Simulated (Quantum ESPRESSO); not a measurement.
Crystal: ZrB.

```
Zr B
1.0
     0.00000    2.32500    2.32500
     2.32500    0.00000    2.32500
     2.32500    2.32500    0.00000
Zr B
1 1
Cartesian
  0.0000 0.0000 0.0000
  2.3250 2.3250 2.3250
```

```yaml
Program: Quantum ESPRESSO 7.5
Task: single point
Functional: PBE
Potentials_or_basis: SSSP 1.3 efficiency PBE
Cutoff: 748 eV
Density_cutoff: 5987 eV
k_mesh: 10 × 10 × 10
Occupations: fermi-dirac, width 0.05 eV
Spin: no spin polarisation
```

On this cell: pressure 34.3 GPa; largest force zero by symmetry; band gap on the k mesh none (metal or under the smearing width).

The same run follows on a disturbed copy (atoms moved at random, drawn with an rms of 0.05 Å):

```xyz
2
Lattice="0.0000 2.3250 2.3250 2.3250 0.0000 2.3250 2.3250 2.3250 0.0000" Properties=species:S:1:pos:R:3 pbc="T T T"
Zr    0.0327    0.0060    0.0193
B     2.3402    2.3660    2.3105
```

Question: What changes?

Answer: The energy (extrapolated to zero smearing) moves by +6.3 meV/atom; pressure 34.5 GPa; largest force 0.501 eV/Å; band gap on the k mesh none (metal or under the smearing width).

Forces in eV/Å, atoms in the order of the input:
```
Zr  -0.169  0.339 -0.327
B    0.169 -0.339  0.327
```

Stress tensor (GPa, compression positive):
```
34.33  0.07 -0.07
 0.07 34.59  0.14
-0.07  0.14 34.56
```

Caveats: the pressure on the cell as given is tens of GPa (some runs).

Time and hardware: of two timed runs behind this (PBE single point; inputs of 2 atoms), the shorter took 13 s of wall time and the longer 82 s, on one thread of Arm Neoverse V2. Launch command of the longer: `OMP_NUM_THREADS=1 pw.x -in pw.in > pw.out`. The hosts were shared, so the times are rough.
